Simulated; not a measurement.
# One atom moved over a plane in MgO$_{2}$

Method: DFT r2SCAN, scalar-relativistic, plane waves, PAW. Cutoff 500 eV, Γ-centred 12×12×12 k-points, Gaussian smearing of 0.05 eV. No spin polarisation. Energies are free energies at this smearing, counted from the undisturbed cell; pressure is positive in compression.

Reference structure (as given, not relaxed at this level; it stands at -5.4 GPa, and it needn't be the usual structure):

```
Mg O
1.0
     1.60476    0.92651    3.49398
    -1.60476    0.92651    3.49398
     0.00000   -1.85302    3.49398
Mg O
1 2
Direct
  0.00000 0.00000 0.00000
  0.42879 0.42879 0.42879
  0.57121 0.57121 0.57121
```

Atom 1 (Mg) is moved by p along (0.707, 0.707, 0.000) and q along (0.000, 0.000, 1.000) (Å), all else fixed. Points are written (p, q).

Energy above the undisturbed cell in eV/cell (a dash: not computed):

```csv
p \ q,-0.200,-0.100,0.000,0.100,0.200
-0.200,0.29,0.19,0.16,0.20,0.33
-0.100,0.17,–,–,–,–
0.000,0.13,–,0.00,–,0.13
0.100,–,–,–,–,0.17
0.200,0.33,0.20,0.16,0.19,0.29
```

Pressure in GPa:

| p \ q | -0.200 | -0.100 | 0.000 | 0.100 | 0.200 |
| --- | --- | --- | --- | --- | --- |
| -0.200 | -1.0 | -2.3 | -2.7 | -2.1 | -0.6 |
| -0.100 | -3.1 | – | – | – | – |
| 0.000 | -3.8 | – | -5.4 | – | -3.8 |
| 0.100 | – | – | – | – | -3.1 |
| 0.200 | -0.6 | -2.1 | -2.7 | -2.3 | -1.0 |

Gap on the k-mesh in eV:

```csv
p \ q,-0.200,-0.100,0.000,0.100,0.200
-0.200,2.91,2.94,2.95,2.94,2.90
-0.100,2.90,–,–,–,–
0.000,2.91,–,2.95,–,2.91
0.100,–,–,–,–,2.90
0.200,2.90,2.94,2.95,2.94,2.91
```

Time and hardware: 8 of the runs behind this (r2SCAN single point; inputs of 3 atoms) needed 7.4 s to 2.4 min of wall time each (median 2.3 min), on one thread of Intel Xeon 6975P-C (Granite Rapids) or Intel Xeon at 2.5 GHz (Skylake/Cascade Lake). Launch command: `dft run input.yaml --threads 1 --pin off --max-ram 2560MiB --backend cpu --events-out ev --progress --plain --runs-dir out`. The hosts were shared with other jobs. The program was a development build.
